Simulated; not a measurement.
# Polymorphs of LiTaS2

All numbers below come from DFT PBE, scalar-relativistic, plane waves, PAW. All cells share a 420 eV cutoff and Γ-centred k meshes spaced at most about 0.3 Å⁻¹ (about 0.25 or finer for metals, 2π included). No spin polarisation.

Energies over the elements count from the elements' standard structures at the same level, with no fitted energy shifts.

All energies are static (0 K, no zero-point motion). Larger cells and other orderings weren't all tried, so the list isn't exhaustive. These runs have no spin–orbit coupling, which can matter for Ta. Kohn–Sham gaps at this level usually fall short of measured ones. The reference form of S is held partly by dispersion forces, which this level lacks.

Invented guesses and database cells were relaxed alike, and ends that match in structure were merged. ΔE counts from the first row. Coordination counts S atoms around Li and Ta (those within 1.25 times the shortest such distance or 1.15 times the sum of covalent radii; the shortest distance is added where it is long for a bond). The ends were matched against large subsets of the Crystallography Open Database and the Materials Project, so a missing match doesn't prove that a structure is unreported.

```tsv
#	reached from	type and space group	atoms	Å³/atom	coordination	ΔE (meV/atom)	gap on mesh (eV)	in databases
1	a Materials Project cell	P6_3/mmc (No. 194)	8	15.8	Li 6, Ta 6	0	0.74	Materials Project
2	close-packed anion layers stacked AB	P-3m1 (No. 164)	4	16.0	Li 6, Ta 6	163	0.00	no match
3	ordered vacancies on the anion sites of perovskite	P4/mmm (No. 123)	4	18.8	Li 8 from 2.9 Å, Ta 4	597	0.00	no match
```

The lowest: Space group P6_3/mmc (No. 194), hexagonal, a = 3.357 Å, c = 12.957 Å. Li has 6 S at 2.55 Å and 2 Ta at 3.24 Å; Ta has 6 S at 2.50 Å and 2 Li at 3.24 Å; around S lie 3 Ta at 2.50 Å and 3 Li at 2.55 Å. Its energy over the elements is −1.293 eV/atom. A negative formation energy is needed for stability but isn't enough: competing phases decide. Materials Project cells can be hypothetical, and an observed structure of this formula, if there is one, may be missing.

Space group P6_3/mmc (No. 194). a = 3.357 Å, b = 3.357 Å, c = 12.957 Å, α = 90.00°, β = 90.00°, γ = 120.00°
```json
{"atom": "Li", "site": "2a", "symmetry": "-3m.", "x": "0.0000", "y": "0.0000", "z": "0.5000"}
{"atom": "Ta", "site": "2b", "symmetry": "-6m2", "x": "0.0000", "y": "0.0000", "z": "0.7500"}
{"atom": "S", "site": "4f", "symmetry": "3m.", "x": "0.6667", "y": "0.3333", "z": "0.6282"}
```

The second: Space group P-3m1 (No. 164), trigonal, a = 3.370 Å, c = 6.498 Å. Li is surrounded by 6 S at 2.56 Å and 2 Ta at 3.25 Å; Ta has 6 S at 2.51 Å and 2 Li at 3.25 Å; S has 3 Ta at 2.51 Å and 3 Li at 2.56 Å. Counting S atoms around Li and Ta, the first and the second both have Li 6, Ta 6. Cells relaxed within their symmetry can be saddle points.

```
CELL_PARAMETERS angstrom
3.36957 0.00000 0.00000
-1.68479 2.91814 0.00000
0.00000 0.00000 6.49774
ATOMIC_POSITIONS crystal
Li 0.00000 0.00000 0.00000
Ta 0.00000 0.00000 0.50000
S 0.33333 0.66667 0.74472
S 0.66667 0.33333 0.25528
```

Some types were kept out of the candidates beforehand, so the set may lack a known form.
